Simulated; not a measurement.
Crystal: BaFeO3.

```xyz
5
Lattice="4.0200 0.0000 0.0000 0.0000 4.0200 0.0000 0.0000 0.0000 4.0200" Properties=species:S:1:pos:R:3 pbc="T T T"
Ba    0.0000    0.0000    0.0000
Fe    2.0100    2.0100    2.0100
O     2.0100    0.0000    2.0100
O     0.0000    2.0100    2.0100
O     2.0100    2.0100    0.0000
```

```yaml
Program: an electronic-structure code
Task: relaxation of cell and atoms
Functional: revPBE
Dispersion: D3(BJ)
Potentials_or_basis: built-in PAW
Cutoff: "420 eV (not typed: the program's choice for these potentials)"
k_mesh: 7 × 7 × 7
Occupations: fermi-dirac, width 0.05 eV
Spin: collinear spin, ferromagnetic start
Starting_moments: "[0.0, 3.0, 0.0, 0.0, 0.0] μB"
```

At the start: volume 12.99 Å³/atom.

Problem. Where does the relaxation end?

Solution. It ends after 7 steps and the volume is 12.26 Å³/atom (-5.7 %); space group Pm-3m (No. 221, to 0.05 Å); moment 3.83 μB per cell.

Step by step:
| step | energy change (eV) | largest force (eV/Å) | volume (Å³) |
| --- | --- | --- | --- |
| 1 | 0.0000 | 0.0000 | 64.96 |
| 2 | -0.0927 | 0.0000 | 61.97 |
| 3 | -0.0973 | 0.0000 | 61.34 |
| 4 | -0.0971 | 0.0000 | 61.39 |
| 5 | -0.0882 | 0.0000 | 61.39 |
| 6 | -0.0886 | 0.0000 | 61.28 |
| 7 | -0.0883 | 0.0000 | 61.28 |

Final structure:
```
Ba Fe O
1.0
     3.94255    0.00000    0.00000
     0.00000    3.94255    0.00000
     0.00000    0.00000    3.94255
Ba Fe O
1 1 3
Cartesian
  0.0000 0.0000 0.0000
  1.9713 1.9713 1.9713
  1.9713 0.0000 1.9713
  0.0000 1.9713 1.9713
  1.9713 1.9713 0.0000
```

Caveat: the plane-wave basis is chosen anew once the cell has moved, so the energies of steps on either side of that aren't comparable; the pressure holds a Pulay correction of +0.6 GPa for the finite cutoff; a cell with one magnetic atom can't hold antiferromagnetic order, which such compounds often take; the PAW data sets come from PBE, with cores solved anew for the run's functional, which leaves a small shift of forces and pressure.

The revPBE+D3(BJ) cell relaxation behind this (5 atoms in its input) took 28 s (wall time) on 2 threads of Intel Xeon Platinum 8375C (Ice Lake), with a peak memory of 0.45 GiB. The command was `dft run input.yaml --threads 2 --pin off --max-ram 5632MiB --backend cpu --events-out ev --progress --plain --runs-dir out`. The host was shared with other jobs. The program was a development build.
